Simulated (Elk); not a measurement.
CrSe₂: levels along high-symmetry lines

```
Cr Se
1.0
     3.52807    0.00000    0.00000
    -1.76403    3.05539    0.00000
     0.00000    0.00000    5.77303
Cr Se
1 2
Direct
  0.00000 0.00000 0.00000
  0.66667 0.33333 0.75285
  0.33333 0.66667 0.24715
```

Atoms are numbered in the order listed.

Conventional cell: a = 3.528 Å, b = 3.528 Å, c = 5.773 Å, α = 90.00°, β = 90.00°, γ = 120.00°. Cr (atom 1) is surrounded by 6 Se at 2.49 Å. Se (atom 2) has 3 Cr at 2.49 Å as nearest neighbours.

The cell is the one relaxed in the Materials Project (mp-1009581), not relaxed further here; entries there can be hypothetical.

Runs of this kind can end on a higher state of the open shell or of the magnetic order, so this needn't be the ground state of the method.

Theory: Elk 11.2.3 with local patches, DFT, PBE, all-electron APW+lo, Dirac cores, scalar-relativistic bands.

Sampling and basis: a Γ-centred 9×9×5 k mesh, Fermi–Dirac smearing of 0.0816 eV, R·Kmax = 8 on the mean sphere radius, lmax = 10, spin-polarised from start moments Cr1 up, ending with a cell moment of 2.20 μB; no run of a second program bears this one out, and levels, gaps and moments can depend on Elk's basis and start.

Points in fractions of the reciprocal vectors of this cell: Γ (0, 0, 0), M (0.5, 0, 0), K (0.333, 0.333, 0), A (0, 0, 0.5), L (0.5, 0, 0.5), H (0.333, 0.333, 0.5). The path joins them by straight lines in the order Γ–M–K–Γ–A–L–H–A–L; legs that retrace an earlier one aren't tabulated. Energies are in eV from the Fermi level.

**Question.** Metal or insulator at this level of theory?

**Answer.** No gap opens: metallic or semimetallic.

**Question.** Tabulate bands 19 to 26 of the spin-up channel, counted from the lowest band of the run, along the path.

**Answer.** 
```
k (1/Å)  point  band 19  band 20  band 21  band 22  band 23  band 24  band 25  band 26
   0.00      Γ    -2.88    -1.17    -1.17    -0.79     0.73     0.73     0.85     2.74
   0.14           -2.86    -1.25    -1.22    -0.83     0.49     0.70     0.82     2.54
   0.27           -2.80    -1.61    -1.36    -0.93     0.09     0.60     0.63     2.28
   0.41           -2.72    -2.31    -1.53    -1.04    -0.17     0.22     0.40     2.25
   0.55           -3.05    -2.64    -1.64    -1.22    -0.54    -0.04     0.13     2.31
   0.69           -3.47    -2.62    -1.66    -1.58    -0.83    -0.17    -0.14     2.28
   0.82           -3.46    -2.64    -2.05    -1.57    -0.94    -0.45    -0.24     2.17
   0.96           -3.04    -2.66    -2.45    -1.46    -0.98    -0.65    -0.34     2.07
   1.03      M    -2.95    -2.66    -2.54    -1.44    -0.99    -0.68    -0.36     2.06
   1.09           -2.94    -2.70    -2.49    -1.60    -0.89    -0.67    -0.34     2.05
   1.23           -2.95    -2.80    -2.33    -2.22    -0.73    -0.59    -0.17     1.98
   1.36           -3.24    -2.80    -2.59    -2.23    -0.76    -0.44     0.00     1.75
   1.49           -3.78    -2.72    -2.58    -2.22    -0.83    -0.24     0.04     1.43
   1.62      K    -4.03    -2.60    -2.60    -2.26    -0.87    -0.06    -0.06     1.44
   1.75           -3.76    -2.79    -2.57    -2.16    -0.81    -0.28     0.11     1.33
   1.89           -3.38    -3.14    -2.56    -1.90    -0.68    -0.52     0.28     1.32
   2.02           -3.58    -3.03    -2.46    -1.56    -0.80    -0.45     0.46     1.41
   2.15           -3.58    -2.79    -2.25    -1.15    -0.95    -0.30     0.62     1.61
   2.28           -2.94    -2.66    -1.97    -1.00    -0.65    -0.18     0.74     1.93
   2.41           -2.76    -2.11    -1.67    -0.98    -0.08    -0.07     0.80     2.28
   2.55           -2.81    -1.51    -1.41    -0.91     0.14     0.43     0.82     2.40
   2.68           -2.86    -1.23    -1.23    -0.82     0.51     0.69     0.84     2.57
   2.81      Γ    -2.88    -1.17    -1.17    -0.79     0.73     0.73     0.85     2.74
   2.93           -2.88    -1.17    -1.17    -0.84     0.66     0.70     0.70     2.78
   3.05           -2.87    -1.17    -1.17    -1.05     0.26     0.63     0.63     2.88
   3.17           -2.85    -1.51    -1.17    -1.17    -0.02     0.56     0.56     2.98
   3.29           -2.84    -2.00    -1.18    -1.18    -0.13     0.51     0.51     3.05
   3.35      A    -2.84    -2.09    -1.18    -1.18    -0.14     0.51     0.51     3.06
   3.42           -2.84    -2.01    -1.20    -1.19    -0.22     0.51     0.55     2.97
   3.56           -2.80    -1.66    -1.41    -1.32    -0.59     0.55     0.69     2.41
   3.70           -2.73    -2.03    -1.49    -1.30    -0.76     0.54     0.68     1.79
   3.83           -2.68    -2.64    -1.61    -1.18    -0.77     0.41     0.42     1.58
   3.97           -2.76    -2.68    -1.61    -1.21    -0.91     0.16     0.18     1.77
   4.11           -2.73    -2.69    -1.46    -1.30    -1.03    -0.14    -0.03     2.15
   4.24           -2.79    -2.73    -1.29    -1.24    -1.00    -0.47    -0.26     2.29
   4.38      L    -2.81    -2.78    -1.27    -1.06    -0.91    -0.68    -0.41     2.29
   4.51           -2.84    -2.80    -1.61    -1.10    -0.93    -0.57    -0.39     2.20
   4.65           -2.96    -2.90    -2.06    -1.45    -0.85    -0.47    -0.38     2.10
   4.78           -3.44    -2.97    -2.19    -1.81    -0.84    -0.43    -0.37     2.17
   4.91           -3.98    -3.02    -2.15    -2.07    -0.86    -0.41    -0.38     2.38
   4.98      H    -4.12    -3.03    -2.12    -2.12    -0.87    -0.40    -0.40     2.49
   5.04           -3.99    -3.02    -2.11    -2.11    -0.86    -0.42    -0.38     2.39
   5.17           -3.52    -2.95    -2.16    -1.95    -0.75    -0.50    -0.32     2.18
   5.30           -3.07    -2.79    -2.33    -1.64    -0.65    -0.48    -0.24     2.02
   5.44           -2.73    -2.56    -2.55    -1.27    -0.77    -0.14    -0.13     1.95
   5.57           -2.76    -2.52    -2.26    -0.99    -0.85     0.02     0.27     1.81
   5.70           -2.78    -2.33    -1.94    -0.99    -0.86     0.31     0.58     1.68
   5.83           -2.76    -1.86    -1.64    -1.23    -0.80     0.52     0.71     1.90
   5.96           -2.80    -1.68    -1.38    -1.32    -0.58     0.55     0.68     2.46
   6.10           -2.84    -2.02    -1.20    -1.19    -0.22     0.51     0.55     2.98
   6.16      A    -2.84    -2.09    -1.18    -1.18    -0.14     0.51     0.51     3.06
```

Cost: the Elk run behind this (3 atoms in its input) took 7.4 min of wall time on one thread (processor not recorded). The command was `OMP_NUM_THREADS=1 elk`.
